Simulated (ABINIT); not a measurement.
Nb2N:

```
Nb N
1.0
     3.15742    0.00000    0.00000
    -1.57871    2.73441    0.00000
     0.00000    0.00000    4.85669
Nb N
2 1
Direct
  0.33333 0.66667 0.74758
  0.66667 0.33333 0.25242
  0.00000 0.00000 0.50000
```

The cell comes from a database or a generator and needn't be the stable form of this composition.

```yaml
Program: ABINIT 10.8.3 (patched build)
Task: single point
Functional: PBE
Potentials_or_basis: JTH PAW PBE v2.0
Cutoff: 707 eV
k_mesh: 10 × 10 × 6
Occupations: fermi-dirac, width 0.05 eV
Spin: no spin polarisation
```

On this cell: pressure -3.7 GPa; largest force 0.247 eV/Å; band gap on the k mesh none (metal or under the smearing width).

The same run follows on a disturbed copy (atoms moved at random, drawn with an rms of 0.05 Å):

```
CELL_PARAMETERS angstrom
3.15742 0.00000 0.00000
-1.57871 2.73441 0.00000
0.00000 0.00000 4.85669
ATOMIC_POSITIONS crystal
Nb 0.34167 0.66786 0.74432
Nb 0.67645 0.33404 0.25912
N 0.00906 0.00985 0.49888
```

Problem. What does the disturbed cell give?

Solution. The energy (extrapolated to zero smearing) moves by +2.7 meV/atom; pressure -2.1 GPa; largest force 0.483 eV/Å; band gap on the k mesh none (metal or under the smearing width).

Forces in eV/Å, atoms in the order of the input:
```
Nb  -0.067  0.153  0.261
Nb  -0.118  0.163 -0.440
N    0.185 -0.316  0.178
```

Stress tensor (GPa, compression positive):
```
-2.02 -0.05  0.21
-0.05 -2.06 -0.05
 0.21 -0.05 -2.28
```

Cost: of two timed runs behind this (PBE single point; inputs of 3 atoms), the shorter needed 98 s of wall time and the longer 7.2 min, on one thread of Arm Neoverse V1. Launch command: `abinit run.abi > log 2>&1`. The hosts were shared, so the times are rough.
